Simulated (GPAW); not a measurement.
# ZrS2 (P-3m1) in GPAW: settings compared, part 2 of 2

GPAW 26.7.0. Earlier steps stand in the parts before.

## Step 3: Band structure, PBEsol+U

Input file run.py:

```python
from ase import Atoms
from ase.dft.bandgap import bandgap
from ase.io import write
from ase.units import GPa
from gpaw import GPAW, PW, setup_paths

setup_paths.insert(0, '.')

atoms = Atoms(['Zr', 'S', 'S'],
              cell=[[3.6913825498, 0.0, 0.0],
                    [-1.8456912749, 3.1968310632, 0.0],
                    [0.0, 0.0, 6.04107701]],
              scaled_positions=[[0.0, 0.0, 0.0],
                                [0.3333333333, 0.6666666667, 0.23790997],
                                [0.6666666667, 0.3333333333, 0.76209003]],
              pbc=True)

calc = GPAW(mode=PW(600),
            xc='PBEsol',
            kpts={'size': (8, 8, 5), 'gamma': True},
            occupations={'name': 'fermi-dirac', 'width': 0.05},
            setups={'Zr': ':d,1.0'},
            nbands=24,
            convergence={'density': 1e-05, 'energy': 1e-05},
            maxiter=150,
            txt='gpaw.txt')
atoms.calc = calc
energy = atoms.get_potential_energy()
forces = atoms.get_forces()
stress = atoms.get_stress()
calc.write('gs.gpw')
write('result.traj', atoms)
print(f'Energy: {energy:.6f} eV')
print('Forces (eV/A):')
print(forces.round(4))
print('Stress (GPa):', (stress / GPa).round(3))
print('Fermi level:', round(calc.get_fermi_level(), 4), 'eV')
print(f'Gap: {bandgap(calc)[0]:.4f} eV, direct: {bandgap(calc, direct=True)[0]:.4f} eV')

path = atoms.cell.bandpath('GMKGALHA,LM,KH', npoints=80, eps=1e-4)
bs_calc = calc.fixed_density(kpts=path, symmetry='off', nbands=39,
                             convergence={'bands': 'CBM+6.0', 'eigenstates': 1e-6}, txt='bands.txt')
bs = bs_calc.band_structure()
bs.write('bs.json')
print(f'Gap on the path: {bandgap(bs_calc)[0]:.4f} eV')
```

Potentials or basis: PAW data sets generated in the run's folder for this functional, pw.

On the command line:

```sh
$ gpaw-setup -f PBEsol S Zr
$ OMP_NUM_THREADS=1 python run.py
```

It converged, with:

```
Free energy             : -20.6706 eV
Pressure                : -1.9 GPa
Largest force           : 0.088 eV/Å
Band gap on the k mesh  : 1.12 eV, indirect (least direct gap 1.77 eV)
Band gap along the path : 1.10 eV, indirect (least direct gap 1.77 eV)
```

Forces in eV/Å, atoms in the order of the input:
```
Zr   0.000  0.000  0.000
S    0.000  0.000 -0.088
S    0.000  0.000  0.088
```

Stress tensor (GPa, compression positive):
```
-2.37  0.00  0.00
 0.00 -2.37  0.00
 0.00  0.00 -0.94
```

Levels at the corners of the path, in eV from the valence-band top:
```
point  band 10  band 11  band 12  band 13  band 14  band 15
    Γ    -0.09    -0.09    -0.05     1.72     1.72     2.55
    M    -2.34    -1.68    -1.19     1.26     3.45     3.68
    K    -1.98    -1.98    -1.45     2.32     3.33     3.33
    Γ    -0.09    -0.09    -0.05     1.72     1.72     2.55
    A    -1.62    -0.19    -0.19     1.69     1.69     2.84
    L    -2.19    -1.00    -0.81     1.10     3.43     3.69
    H    -1.89    -1.73    -1.73     2.44     3.07     3.07
    A    -1.62    -0.19    -0.19     1.69     1.69     2.84
    L    -2.19    -1.00    -0.81     1.10     3.43     3.69
    M    -2.34    -1.68    -1.19     1.26     3.45     3.68
    K    -1.98    -1.98    -1.45     2.32     3.33     3.33
    H    -1.89    -1.73    -1.73     2.44     3.07     3.07
```

Caveat: this functional lacks dispersion, which binds the layers, so the pressure and a relaxed spacing across them are unreliable.

## Step 4: Band structure, PBEsol+U

run.py, as its differences from that of step 3:

```diff
@@ -21,3 +21,3 @@
             occupations={'name': 'fermi-dirac', 'width': 0.05},
-            setups={'Zr': ':d,1.0'},
+            setups={'Zr': ':d,2.0'},
             nbands=24,
```

On the command line:

```sh
$ gpaw-setup -f PBEsol S Zr
$ OMP_NUM_THREADS=1 python run.py
```

The run converged. Its results:

```
Free energy             : -19.9698 eV
Pressure                : -1.0 GPa
Band gap on the k mesh  : 1.26 eV, indirect (least direct gap 1.93 eV)
Band gap along the path : 1.25 eV, indirect (least direct gap 1.95 eV)
```

Stress tensor (GPa, compression positive):
```
-1.32  0.00  0.00
 0.00 -1.32  0.00
 0.00  0.00 -0.29
```

Levels at the corners of the path, in eV from the valence-band top:
```
point  band 9  band 10  band 11  band 12  band 13  band 14  band 15  band 16
    Γ   -2.75    -0.10    -0.10    -0.05     1.93     1.93     2.75     5.09
    M   -2.42    -2.31    -1.69    -1.21     1.39     3.71     3.93     5.83
    K   -3.30    -1.97    -1.97    -1.48     2.53     3.52     3.52     5.07
    Γ   -2.75    -0.10    -0.10    -0.05     1.93     1.93     2.75     5.09
    A   -2.72    -1.62    -0.20    -0.20     1.90     1.90     3.01     5.38
    L   -2.53    -2.17    -1.02    -0.82     1.25     3.69     3.95     5.45
    H   -3.14    -1.91    -1.72    -1.72     2.67     3.27     3.27     5.56
    A   -2.72    -1.62    -0.20    -0.20     1.90     1.90     3.01     5.38
    L   -2.53    -2.17    -1.02    -0.82     1.25     3.69     3.95     5.45
    M   -2.42    -2.31    -1.69    -1.21     1.39     3.71     3.93     5.83
    K   -3.30    -1.97    -1.97    -1.48     2.53     3.52     3.52     5.07
    H   -3.14    -1.91    -1.72    -1.72     2.67     3.27     3.27     5.56
```

Caveat: this functional lacks dispersion, which binds the layers, so the pressure and a relaxed spacing across them are unreliable.

## Step 5: Band structure, PBEsol+U

run.py, as its differences from that of step 4:

```diff
@@ -21,3 +21,3 @@
             occupations={'name': 'fermi-dirac', 'width': 0.05},
-            setups={'Zr': ':d,2.0'},
+            setups={'Zr': ':d,3.0'},
             nbands=24,
```

On the command line:

```sh
$ gpaw-setup -f PBEsol S Zr
$ OMP_NUM_THREADS=1 python run.py
```

Results (log left out):

- Free energy: -19.2954 eV
- Pressure: 0.0 GPa
- Largest force: 0.093 eV/Å
- Band gap on the k mesh: 1.42 eV, indirect (least direct gap 2.10 eV)
- Band gap along the path: 1.40 eV, indirect (least direct gap 2.13 eV)

Forces on the atoms (eV/Å):
```
Zr   0.000  0.000  0.000
S    0.000  0.000  0.093
S    0.000  0.000 -0.093
```

Stress tensor (GPa, compression positive):
```
-0.24  0.00  0.00
 0.00 -0.24  0.00
 0.00  0.00  0.37
```

Levels at the corners of the path, in eV from the valence-band top:
| point | band 9 | band 10 | band 11 | band 12 | band 13 | band 14 | band 15 | band 16 |
| --- | --- | --- | --- | --- | --- | --- | --- | --- |
| Γ | -2.73 | -0.11 | -0.11 | -0.06 | 2.15 | 2.15 | 2.95 | 5.14 |
| M | -2.40 | -2.27 | -1.70 | -1.23 | 1.53 | 3.99 | 4.19 | 5.94 |
| K | -3.29 | -1.96 | -1.96 | -1.50 | 2.74 | 3.72 | 3.72 | 5.15 |
| Γ | -2.73 | -0.11 | -0.11 | -0.06 | 2.15 | 2.15 | 2.95 | 5.14 |
| A | -2.70 | -1.62 | -0.21 | -0.21 | 2.12 | 2.12 | 3.19 | 5.44 |
| L | -2.51 | -2.14 | -1.04 | -0.83 | 1.40 | 3.96 | 4.22 | 5.56 |
| H | -3.18 | -1.93 | -1.71 | -1.71 | 2.91 | 3.48 | 3.48 | 5.61 |
| A | -2.70 | -1.62 | -0.21 | -0.21 | 2.12 | 2.12 | 3.19 | 5.44 |
| L | -2.51 | -2.14 | -1.04 | -0.83 | 1.40 | 3.96 | 4.22 | 5.56 |
| M | -2.40 | -2.27 | -1.70 | -1.23 | 1.53 | 3.99 | 4.19 | 5.94 |
| K | -3.29 | -1.96 | -1.96 | -1.50 | 2.74 | 3.72 | 3.72 | 5.15 |
| H | -3.18 | -1.93 | -1.71 | -1.71 | 2.91 | 3.48 | 3.48 | 5.61 |

Caveat: this functional lacks dispersion, which binds the layers, so the pressure and a relaxed spacing across them are unreliable.

## Step 6: Band structure, PBEsol+U

run.py, as its differences from that of step 5:

```diff
@@ -21,3 +21,3 @@
             occupations={'name': 'fermi-dirac', 'width': 0.05},
-            setups={'Zr': ':d,3.0'},
+            setups={'Zr': ':d,4.0'},
             nbands=24,
```

Potentials or basis: PAW data sets generated in the run's folder for this functional, pw.

On the command line:

```sh
$ gpaw-setup -f PBEsol S Zr
$ OMP_NUM_THREADS=1 python run.py
```

It converged, with:

```yaml
Free_energy: -18.6469 eV
Pressure: 0.9 GPa
Largest_force: 0.188 eV/Å
Band_gap_on_the_k_mesh: 1.57 eV, indirect (least direct gap 2.28 eV)
Band_gap_along_the_path: 1.56 eV, indirect (least direct gap 2.31 eV)
```

Forces in eV/Å, atoms in the order of the input:
```
Zr   0.000  0.000  0.000
S    0.000  0.000  0.188
S    0.000  0.000 -0.188
```

Stress tensor (GPa, compression positive):
```
0.86 0.00 0.00
0.00 0.86 0.00
0.00 0.00 1.05
```

Levels at the corners of the path, in eV from the valence-band top:
| point | band 8 | band 9 | band 10 | band 11 | band 12 | band 13 | band 14 | band 15 | band 16 | band 17 |
| --- | --- | --- | --- | --- | --- | --- | --- | --- | --- | --- |
| Γ | -2.71 | -2.71 | -0.12 | -0.12 | -0.06 | 2.38 | 2.38 | 3.17 | 5.21 | 5.21 |
| M | -2.71 | -2.38 | -2.23 | -1.71 | -1.25 | 1.68 | 4.27 | 4.44 | 6.06 | 6.19 |
| K | -3.29 | -3.29 | -1.95 | -1.95 | -1.52 | 2.96 | 3.92 | 3.92 | 5.25 | 5.25 |
| Γ | -2.71 | -2.71 | -0.12 | -0.12 | -0.06 | 2.38 | 2.38 | 3.17 | 5.21 | 5.21 |
| A | -2.68 | -2.68 | -1.62 | -0.21 | -0.21 | 2.34 | 2.34 | 3.37 | 5.51 | 5.51 |
| L | -3.20 | -2.49 | -2.11 | -1.06 | -0.84 | 1.56 | 4.22 | 4.50 | 5.57 | 5.71 |
| H | -3.44 | -3.21 | -1.95 | -1.69 | -1.69 | 3.16 | 3.70 | 3.70 | 5.67 | 5.67 |
| A | -2.68 | -2.68 | -1.62 | -0.21 | -0.21 | 2.34 | 2.34 | 3.37 | 5.51 | 5.51 |
| L | -3.20 | -2.49 | -2.11 | -1.06 | -0.84 | 1.56 | 4.22 | 4.50 | 5.57 | 5.71 |
| M | -2.71 | -2.38 | -2.23 | -1.71 | -1.25 | 1.68 | 4.27 | 4.44 | 6.06 | 6.19 |
| K | -3.29 | -3.29 | -1.95 | -1.95 | -1.52 | 2.96 | 3.92 | 3.92 | 5.25 | 5.25 |
| H | -3.44 | -3.21 | -1.95 | -1.69 | -1.69 | 3.16 | 3.70 | 3.70 | 5.67 | 5.67 |

Caveat: this functional lacks dispersion, which binds the layers, so the pressure and a relaxed spacing across them are unreliable.

## Step 7: Summary

| level | U | gap on the mesh (eV) | pressure (GPa) | largest force (eV/Å) |
| --- | --- | --- | --- | --- |
| PBEsol | - | 0.98 | -2.8 | 0.17 |
| PBEsol+U | Zr d U = 1 eV | 1.12 | -1.9 | 0.09 |
| PBEsol+U | Zr d U = 2 eV | 1.26 | -1.0 | - |
| PBEsol+U | Zr d U = 3 eV | 1.42 | 0.0 | 0.09 |
| PBEsol+U | Zr d U = 4 eV | 1.57 | 0.9 | 0.19 |

Alike in all rows: task band structure; potentials or basis PAW data sets generated in the run's folder for this functional, pw; no spin polarisation; cell as given; k mesh 8 × 8 × 5; cutoff (eV) 600; smearing fermi-dirac 0.05 eV.

On the cell as given the gap runs from 0.96 eV (PBEsol) to 1.56 eV (PBEsol+U). The pressure there spans -2.8 GPa (PBEsol) to 0.9 GPa (PBEsol+U); a positive pressure means that this level wants a larger cell, a negative one a smaller.

Caveats: this functional lacks dispersion, which binds the layers, so the pressure and a relaxed spacing across them are unreliable.

Total energies depend on the potentials used, so only differences within one code and one set of settings carry meaning.

## Step 8: Comparison with measurements

Step 2. Measured gap of ZrS2: 1.68 eV (indirect; quoted in “Stress-Tuned Optical Transitions in Layered 1T-MX2 (M= Hf, Zr, Sn; X= S, Se) Crystals”, 2022, arxiv:2210.12074). This calculation gives 0.96 eV (-0.72 eV). Spin-orbit coupling on Zr is left out. The value is that of PBEsol, without temperature or zero-point motion. Semilocal functionals fall short of measured gaps as a rule. The cell is a database's relaxed one, not the measured one, which moves gaps too.

Step 3. Measured gap of ZrS2: 1.68 eV (indirect; quoted in “Stress-Tuned Optical Transitions in Layered 1T-MX2 (M= Hf, Zr, Sn; X= S, Se) Crystals”, 2022, arxiv:2210.12074). This calculation gives 1.10 eV (-0.58 eV). Spin-orbit coupling on Zr is left out. The value is that of PBEsol+U, without temperature or zero-point motion. The cell is a database's relaxed one, not the measured one, which moves gaps too.

Step 4. Against the measured gap of ZrS2, 1.68 eV (indirect; quoted in “Stress-Tuned Optical Transitions in Layered 1T-MX2 (M= Hf, Zr, Sn; X= S, Se) Crystals”, 2022, arxiv:2210.12074), the calculated 1.25 eV is off by -0.43 eV. Spin-orbit coupling on Zr is left out. The value is that of PBEsol+U, without temperature or zero-point motion. The cell is a database's relaxed one, not the measured one, which moves gaps too.

Step 5. A measured gap of ZrS2 is 1.68 eV (indirect; quoted in “Stress-Tuned Optical Transitions in Layered 1T-MX2 (M= Hf, Zr, Sn; X= S, Se) Crystals”, 2022, arxiv:2210.12074); the calculated 1.40 eV misses it by -0.28 eV. Spin-orbit coupling on Zr is left out. The value is that of PBEsol+U, without temperature or zero-point motion. The cell is a database's relaxed one, not the measured one, which moves gaps too.

Step 6. Against the measured gap of ZrS2, 1.68 eV (indirect; quoted in “Stress-Tuned Optical Transitions in Layered 1T-MX2 (M= Hf, Zr, Sn; X= S, Se) Crystals”, 2022, arxiv:2210.12074), the calculated 1.56 eV is off by -0.12 eV. Spin-orbit coupling on Zr is left out. The value is that of PBEsol+U, without temperature or zero-point motion. The cell is a database's relaxed one, not the measured one, which moves gaps too.
